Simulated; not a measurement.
Theory: DFT PBE, scalar-relativistic, plane waves, PAW. Settings: cutoff 420 eV, Γ-centred meshes no coarser than 0.19 Å⁻¹ for metals and 0.3 Å⁻¹ for insulators (2π included), Gaussian smearing.

These are static lattice energies at zero pressure. Only the structures computed here compete, so a lower one can exist. For metals, differences of a few meV/atom aren't resolved. Spin–orbit coupling is left out. No run is spin-polarised.

4 distinct structures were compared, and only named types are asked about.

(1) Which is lower for SbRh, the AuCd (B19) or the MnP (Rh on Mn sites) structure, and by how much?

(2) Which is lower for SbRh, the rock salt or the MnP (Rh on Mn sites) structure, and by how much?

(3) Which is lower for SbRh, the rock salt or the AuCd (B19) structure, and by how much?

Answers

(1) The MnP (Rh on Mn sites) structure, by 331 meV/atom. It takes 19.0 Å³/atom against 18.8.

(2) The MnP (Rh on Mn sites) structure, by 381 meV/atom. It takes 19.0 Å³/atom against 19.9.

(3) The AuCd (B19) structure, by 50 meV/atom. It takes 18.8 Å³/atom against 19.9.

Run times: 6 of the runs behind this (PBE cell relaxation) needed 10 s to 9.8 min of wall time each (median 2.8 min), on 1 to 2 threads of various Arm Neoverse and Intel Xeon processors (where recorded). Some hosts were shared, so the times are rough. The program was a development build.
